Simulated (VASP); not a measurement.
# Sr3SnO (Pm-3m) in VASP: settings compared

The runs below take Sr3SnO through relaxation of cell and atoms, with PBE+rVV10, PBE+TS, PBEsol+D3, PBEsol+D3(BJ).

All numbers are computed with VASP 6.6.1; they aren't measurements. Logs are shortened: lines on timing, memory, paths and dates and some standing lists are left out, and cuts for length are marked.

### Step 1. The structure

The structure is cubic, space group Pm-3m (No. 221). Conventional cell: a = 5.120 Å, b = 5.120 Å, c = 5.120 Å, α = 90.00°, β = 90.00°, γ = 90.00°. Sn (site symmetry m-3m) is surrounded by 12 Sr at 3.62 Å. Sr (site symmetry 4/mmm) is surrounded by 2 O at 2.56 Å. Around O (site symmetry m-3m) lie 6 Sr at 2.56 Å.

### Step 2. Relaxation of cell and atoms, PBE+rVV10

Contents of INCAR:

```
ALGO = Fast
BPARAM = 10.0
CPARAM = 0.0093
EDIFF = 1E-7
EDIFFG = -0.01
ENCUT = 600
GGA = PE
IBRION = 2
ISIF = 3
ISMEAR = -1
IVDW_NL = 2
LASPH = T
LCHARG = F
LREAL = F
LUSE_VDW = T
LWAVE = F
NELM = 100
NSW = 60
PREC = Accurate
SIGMA = 0.05
```

Contents of KPOINTS:

```
k-points
0
Gamma
  5 5 5
```

Contents of POSCAR:

```
Sr3SnO
1.0
    5.1200000000      0.0000000000      0.0000000000
    0.0000000000      5.1200000000      0.0000000000
    0.0000000000      0.0000000000      5.1200000000
Sn Sr O
1 3 1
Direct
    0.0000000000      0.0000000000      0.0000000000
    0.5000000000      0.5000000000      0.0000000000
    0.5000000000      0.0000000000      0.5000000000
    0.0000000000      0.5000000000      0.5000000000
    0.5000000000      0.5000000000      0.5000000000
```

Potentials or basis: VASP PAW PBE potentials, release 64 (Sn_d, Sr_sv, O).

Command:

```console
$ cat potpaw_PBE.64/Sn_d/POTCAR potpaw_PBE.64/Sr_sv/POTCAR potpaw_PBE.64/O/POTCAR > POTCAR
$ mpirun -np 1 vasp_std > vasp.out
```

OUTCAR:

```text
BPARAM = 10.0
   EDIFF = 1E-7
   EDIFFG = -0.01
   ENCUT = 600
   GGA = PE
   IBRION = 2
   ISIF = 3
   ISMEAR = -1
   IVDW_NL = 2
   LASPH = T
   LREAL = F
   NELM = 100
   NSW = 60
   PREC = Accurate

 ion  position               nearest neighbor table
   1  0.000  0.000  0.000-   2 3.62   3 3.62   4 3.62   3 3.62   4 3.62   2 3.62   4 3.62   4 3.62
                             2 3.62   3 3.62   3 3.62   2 3.62
   2  0.500  0.500  0.000-   5 2.56   5 2.56   4 3.62   1 3.62   3 3.62   4 3.62   3 3.62   1 3.62
                             3 3.62   3 3.62   1 3.62   4 3.62   4 3.62   1 3.62
   3  0.500  0.000  0.500-   5 2.56   5 2.56   4 3.62   1 3.62   1 3.62   2 3.62   2 3.62   4 3.62
                             2 3.62   2 3.62   1 3.62   4 3.62   1 3.62   4 3.62
   4  0.000  0.500  0.500-   5 2.56   5 2.56   3 3.62   1 3.62   1 3.62   2 3.62   1 3.62   3 3.62
                             1 3.62   2 3.62   3 3.62   2 3.62   2 3.62   3 3.62
   5  0.500  0.500  0.500-   2 2.56   3 2.56   4 2.56   2 2.56   3 2.56   4 2.56

  LATTYP: Found a simple cubic cell.
 ALAT       =     5.1200000000

  Lattice vectors:

 A1 = (   5.1200000000,   0.0000000000,   0.0000000000)
 A2 = (   0.0000000000,   5.1200000000,   0.0000000000)
 A3 = (   0.0000000000,   0.0000000000,   5.1200000000)

Analysis of symmetry for initial positions (statically):
=====================================================================
 Subroutine PRICEL returns:
 Original cell was already a primitive cell.

 Routine SETGRP: Setting up the symmetry group for a
 simple cubic supercell.

 Subroutine GETGRP returns: Found 48 space group operations
 (whereof 48 operations were pure point group operations)
 out of a pool of 48 trial point group operations.

The static configuration has the point symmetry O_h .

Analysis of symmetry for dynamics (positions and initial velocities):
=====================================================================
 Subroutine PRICEL returns:
 Original cell was already a primitive cell.

 Routine SETGRP: Setting up the symmetry group for a
 simple cubic supercell.

 Subroutine GETGRP returns: Found 48 space group operations
 (whereof 48 operations were pure point group operations)
 out of a pool of 48 trial point group operations.

The dynamic configuration has the point symmetry O_h .

 Subroutine INISYM returns: Found 48 space group operations
 (whereof 48 operations are pure point group operations),
 and found     1 'primitive' translations

----------------------------------------------------------------------------------------

                                     Primitive cell

  volume of cell :     134.2177

  direct lattice vectors                    reciprocal lattice vectors
     5.120000000  0.000000000  0.000000000     0.195312500  0.000000000  0.000000000
     0.000000000  5.120000000  0.000000000     0.000000000  0.195312500  0.000000000
     0.000000000  0.000000000  5.120000000     0.000000000  0.000000000  0.195312500

  length of vectors
     5.120000000  5.120000000  5.120000000     0.195312500  0.195312500  0.195312500

  position of ions in fractional coordinates (direct lattice)
     0.000000000  0.000000000  0.000000000
     0.500000000  0.500000000  0.000000000
     0.500000000  0.000000000  0.500000000
     0.000000000  0.500000000  0.500000000
     0.500000000  0.500000000  0.500000000

  ion indices of the primitive-cell ions
   primitive index   ion index
                 1           1
                 2           2
                 3           3
                 4           4
                 5           5

----------------------------------------------------------------------------------------

 KPOINTS: k-points

Automatic generation of k-mesh.
 Grid dimensions read from file:
 generate k-points for:    5    5    5

 Generating k-lattice:

  Cartesian coordinates                     Fractional coordinates (reciprocal lattice)
     0.039062500  0.000000000  0.000000000     0.200000000  0.000000000  0.000000000
     0.000000000  0.039062500  0.000000000     0.000000000  0.200000000  0.000000000
     0.000000000  0.000000000  0.039062500     0.000000000  0.000000000  0.200000000

  Length of vectors
     0.039062500  0.039062500  0.039062500

  Shift w.r.t. Gamma in fractional coordinates (k-lattice)
     0.000000000  0.000000000  0.000000000

 Subroutine IBZKPT returns following result:
 ===========================================

 Found     10 irreducible k-points:

 Following reciprocal coordinates:
            Coordinates               Weight
  0.000000  0.000000  0.000000      1.000000
  0.200000  0.000000  0.000000      6.000000
  0.400000  0.000000  0.000000      6.000000
  0.200000  0.200000  0.000000     12.000000
  0.400000  0.200000  0.000000     24.000000
  0.400000  0.400000  0.000000     12.000000
  0.200000  0.200000  0.200000      8.000000
  0.400000  0.200000  0.200000     24.000000
  0.400000  0.400000  0.200000     24.000000
  0.400000  0.400000  0.400000      8.000000
   k-points           NKPTS =     10   k-points in BZ     NKDIM =     10   number of bands    NBANDS=     30
   number of dos      NEDOS =    301   number of ions     NIONS =      5
   total plane-waves  NPLWV =  74088
   dimension x,y,z NGX =    42 NGY =   42 NGZ =   42
   dimension x,y,z NGXF=    84 NGYF=   84 NGZF=   84
   ions per type =               1   3   1
   NGX,Y,Z   is equivalent  to a cutoff of  13.64, 13.64, 13.64 a.u.
   NGXF,Y,Z  is equivalent  to a cutoff of  27.27, 27.27, 27.27 a.u.
 SYSTEM =  unknown system
   PREC   = accura    normal or accurate (medium, high low for compatibility)
   ISTART =      0    job   : 0-new  1-cont  2-samecut
   ICHARG =      2    charge: 1-file 2-atom 10-const
   ISPIN  =      1    spin polarized calculation?
   LNONCOLLINEAR =      F non collinear calculations
   LSORBIT =      F    spin-orbit coupling
   LASPH  =      T    aspherical Exc in radial PAW
   ENCUT  =  600.0 eV  44.10 Ry    6.64 a.u.  10.23 10.23 10.23*2*pi/ulx,y,z
   NELM   =    100;   NELMIN=  2; NELMDL= -5     # of ELM steps
   EDIFF  = 0.1E-06   stopping-criterion for ELM
   LREAL  =      F    real-space projection
   EDIFFG = -.1E-01   stopping-criterion for IOM
   NSW    =     60    number of steps for IOM
   IBRION =      2    ionic relax: 0-MD 1-quasi-New 2-CG
   NFREE  =      1    steps in history (QN), initial steepest desc. (CG)
   ISIF   =      3    stress and relaxation
   ISYM   =      2    0-nonsym 1-usesym 2-fastsym
   POTIM  = 0.5000    time-step for ionic-motion
   TEBEG  =    0.0;   TEEND  =   0.0 temperature during run
   PSTRESS=    0.0 pullay stress
   NELECT =      50.0000    total number of electrons
   NUPDOWN=      -1.0000    fix difference up-down
   EMIN   =  10.00;   EMAX   =-10.00  energy-range for DOS
   EFERMI =   0.00;   METHOD = LEGACY
   ISMEAR =    -1;   SIGMA  =   0.05  broadening in eV -4-tet -1-fermi 0-gaus
   EFERMI_NEDOS =   21; number of points for ismear=-14 and -15
   IALGO  =     68    algorithm
   IMIX   =      4    mixing-type and parameters
     AMIX     =   0.40;   BMIX     =  1.00
     AMIX_MAG =   1.60;   BMIX_MAG =  1.00
  volume/ion in A,a.u.               =      26.84       181.15
  Fermi-wavevector in a.u.,A,eV,Ry     =   1.177954  2.226010 18.879102  1.387575
  Thomas-Fermi vector in A             =   2.314291
   LORBIT       =      0    0 simple, 1 ext, 2 COOP (PROOUT), +10 PAW based schemes
   GGA     = PE    functional components
   LHFCALC =     F    Hartree Fock is set to
   AEXX    =    0.0000 exact exchange contribution
   IVDW_NL    =     2    kernel type
   BPARAM     =10.0000
   IVDW    =     0    specifies the selected vdW correction
   LEPSILON=     F    determine dielectric tensor
   LRPA    =     F    only Hartree local field effects (RPA)
 conjugate gradient relaxation of ions
 non-spin polarized calculation
 RMM-DIIS sequential band-by-band and
  energy-cutoff  :      600.00
  volume of cell :      134.22
 maximum number of plane-waves:      4505
 NGX is ok and might be reduce to    42
   NGX = 21   NGY = 21   NGZ = 21

--------------------------------------- Ionic step        1  -------------------------------------------

 number of electron      49.9999987 magnetization

 Free energy of the ion-electron system (eV)
  ---------------------------------------------------
  ext. energy  EPLUGINS =         0.00000000
  ---------------------------------------------------
  free energy    TOTEN  =       -19.64097648 eV

  energy without entropy =      -19.63833891  energy(sigma->0) =      -19.63965769

------------------------ aborting loop EDIFF was not reached (unconverged)  ----------------------------

  FORCE on cell =-STRESS in cart. coord.  units (eV):
  Direction    XX          YY          ZZ          XY          YZ          ZX
  --------------------------------------------------------------------------------------
  -------------------------------------------------------------------------------------
  Total        0.6866433      0.6866433      0.6866433      0.0000000     -0.0000000      0.0000000
  in kB        8.1965651      8.1965651      8.1965651      0.0000000     -0.0000000      0.0000000
  external PRESSURE =       8.1965651 kB  Pullay stress =       0.0000000 kB
[... 26 lines left out ...]
--------------------------------------- Ionic step        2  -------------------------------------------

 number of electron      49.9999985 magnetization

------------------------ aborting loop EDIFF was not reached (unconverged)  ----------------------------

  FORCE on cell =-STRESS in cart. coord.  units (eV):
  Direction    XX          YY          ZZ          XY          YZ          ZX
  --------------------------------------------------------------------------------------
  -------------------------------------------------------------------------------------
  Total       -0.1026629     -0.1026629     -0.1026629     -0.0000000      0.0000000     -0.0000000
  in kB       -1.2014650     -1.2014650     -1.2014650     -0.0000000      0.0000000     -0.0000000
  external PRESSURE =      -1.2014650 kB  Pullay stress =       0.0000000 kB
[... 26 lines left out ...]
--------------------------------------- Ionic step        3  -------------------------------------------

 number of electron      49.9999985 magnetization

 Free energy of the ion-electron system (eV)
  ---------------------------------------------------
  ext. energy  EPLUGINS =         0.00000000
  ---------------------------------------------------
  free energy    TOTEN  =       -19.64719724 eV

  energy without entropy =      -19.64459872  energy(sigma->0) =      -19.64589798

 E-fermi :   4.3226     XC(G=0):  -9.3211

 val. band max:        4.1328157020   @ k =   0.0000   0.0000   0.0000
 cond. band min:       4.3857592904   @ k =   0.0000   0.0000   0.0000
 fundamental gap:      0.2529435883
 Fermi energy:         4.3226195681

 k-point     1 :       0.0000    0.0000    0.0000
  band No.  band energies     occupation
      1     -31.6064      2.00000
      2     -31.4874      2.00000
      3     -31.4874      2.00000
      4     -16.1470      2.00000
      5     -16.1470      2.00000
      6     -16.1470      2.00000
[... 319 lines left out ...]
     29       6.9405      0.00000
     30       6.9444      0.00000

------------------------ aborting loop because EDIFF is reached ----------------------------------------

  FORCE on cell =-STRESS in cart. coord.  units (eV):
  Direction    XX          YY          ZZ          XY          YZ          ZX
  --------------------------------------------------------------------------------------
  -------------------------------------------------------------------------------------
  Total       -0.0090249     -0.0090249     -0.0090249     -0.0000000      0.0000000     -0.0000000
  in kB       -0.1058670     -0.1058670     -0.1058670     -0.0000000      0.0000000     -0.0000000
  external PRESSURE =      -0.1058670 kB  Pullay stress =       0.0000000 kB
[... 20 lines left out ...]
  FREE ENERGIE OF THE ION-ELECTRON SYSTEM (eV)
  ---------------------------------------------------
  free  energy   TOTEN  =       -19.6471972435 eV

  energy  without entropy=      -19.6445987166  energy(sigma->0) =      -19.64589798

 reached required accuracy - stopping structural energy minimisation
```

Wall time 19 min (1 thread of Intel Xeon 6975P-C (Granite Rapids), shared host); peak memory 0.56 GiB.

What came out:

```
Free energy                            : -19.6472 eV
Relaxed volume                         : 27.32 Å³/atom
Relaxed cell                           : a = 5.150 Å, b = 5.150 Å, c = 5.150 Å, α = 90.00°, β = 90.00°, γ = 90.00°
Space group after relaxing (to 0.05 Å) : Pm-3m (No. 221)
Energy gained by relaxing              : 1.2 meV/atom
Ionic steps                            : 3
Pressure after relaxing                : 0.0 GPa
Band gap on the k mesh                 : none (metal or under the smearing width)
```

Step by step:
```tsv
step	energy change (eV)	largest force (eV/Å)	pressure (GPa)	volume (Å³)
1	0.0000	0.0000	0.82	134.22
2	-0.0061	0.0000	-0.12	136.90
3	-0.0062	0.0000	-0.01	136.58
```

Final structure:
```
Sn Sr O
1.0
     5.14989    0.00000    0.00000
     0.00000    5.14989    0.00000
     0.00000    0.00000    5.14989
Sn Sr O
1 3 1
Direct
  0.00000 0.00000 0.00000
  0.50000 0.50000 0.00000
  0.50000 0.00000 0.50000
  0.00000 0.50000 0.50000
  0.50000 0.50000 0.50000
```

Levels at points of the mesh, in eV from the Fermi level:
```tsv
k point	band 23	band 24	band 25	band 26	band 27	band 28
(0.00, 0.00, 0.00)	-0.19	-0.19	0.06	0.06	0.06	0.58
```

Caveat: pairwise dispersion overbinds metals, which lowers pressure and volume.

(Part 1 of 2 ends here.)
